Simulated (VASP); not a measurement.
This VASP 6.6.1 run on Cu2Se needs a look.

The input run.py:

```python
from ase.calculators.vasp import Vasp
from ase.dft.bandgap import bandgap
from ase.io import read

atoms = read('Cu2Se.cif')
calc = Vasp(
    directory='calc',
    xc='lda',
    pp='LDA',
    setups={'base': 'minimal', 'Se': '_GW', 'Cu': '_GW'},
    prec='Accurate',
    encut=550,
    ediff=1e-07,
    ismear=0,
    sigma=0.05,
    lreal=False,
    lasph=True,
    nelm=75,
    algo='Normal',
    isif=2,
    lwave=False,
    lcharg=False,
    kpts=[8, 8, 8],
    gamma=True,
    nelect=34.0,
)
atoms.calc = calc

print('energy (eV):', atoms.get_potential_energy())
print('free energy (eV):', atoms.get_potential_energy(force_consistent=True))
print('forces (eV/A):')
print(atoms.get_forces())
print('stress (eV/A^3, Voigt):', atoms.get_stress())
print('Fermi level (eV):', calc.get_fermi_level())
gap, top, bottom = bandgap(calc)
print('band gap (eV):', gap, 'from (spin, k, band)', top, 'to', bottom)
```

The input Cu2Se.cif:

```cif
data_Cu2Se
_cell_length_a 4.10264627
_cell_length_b 4.10264627
_cell_length_c 4.10264627
_cell_angle_alpha 60.00000000
_cell_angle_beta 60.00000000
_cell_angle_gamma 60.00000000
_space_group_name_H-M_alt 'P1'
_space_group_name_Hall 'P 1'
_space_group_IT_number 1
loop_
_space_group_symop_operation_xyz
'x,y,z'
loop_
_atom_site_label
_atom_site_type_symbol
_atom_site_symmetry_multiplicity
_atom_site_Wyckoff_symbol
_atom_site_fract_x
_atom_site_fract_y
_atom_site_fract_z
_atom_site_occupancy
Se1 Se 1 a 0.0000000000 0.0000000000 0.0000000000 1
Cu1 Cu 1 a 0.2500000000 0.2500000000 0.2500000000 1
Cu2 Cu 1 a 0.7500000000 0.7500000000 0.7500000000 1
```

Potentials or basis: VASP PAW LDA potentials, release 64 (Se_GW, Cu_GW).

The run is started by

```console
$ python run.py
```

Output:

```text
energy (eV): 32.09648505
free energy (eV): 32.09580508
forces (eV/A):
[[-0.  0. -0.]
 [ 0.  0. -0.]
 [-0. -0.  0.]]
stress (eV/A^3, Voigt): [-1.47970434 -1.47970434 -1.47970434 -0.         -0.         -0.        ]
Fermi level (eV): 8.98797659
[... 2 lines left out ...]
```

OUTCAR:

```text
ENCUT = 550.000000
[... 815 lines left out ...]
  free  energy   TOTEN  =        32.0958050785 eV

  energy  without entropy=       32.0971650139  energy(sigma->0) =       32.09648505
```

Q: Diagnose the run.

A: Self-consistency was reached. The input holds a flaw that was put in on purpose: wrong number of electrons (NELECT = 34.000000). The program doesn't stop on it, so the numbers can't be trusted though the run ends normally.

Time and hardware: the LDA single point behind this (3 atoms in its input) took 16 s of wall time on one MPI rank of Intel Xeon 6975P-C (Granite Rapids). The host was shared with other jobs.
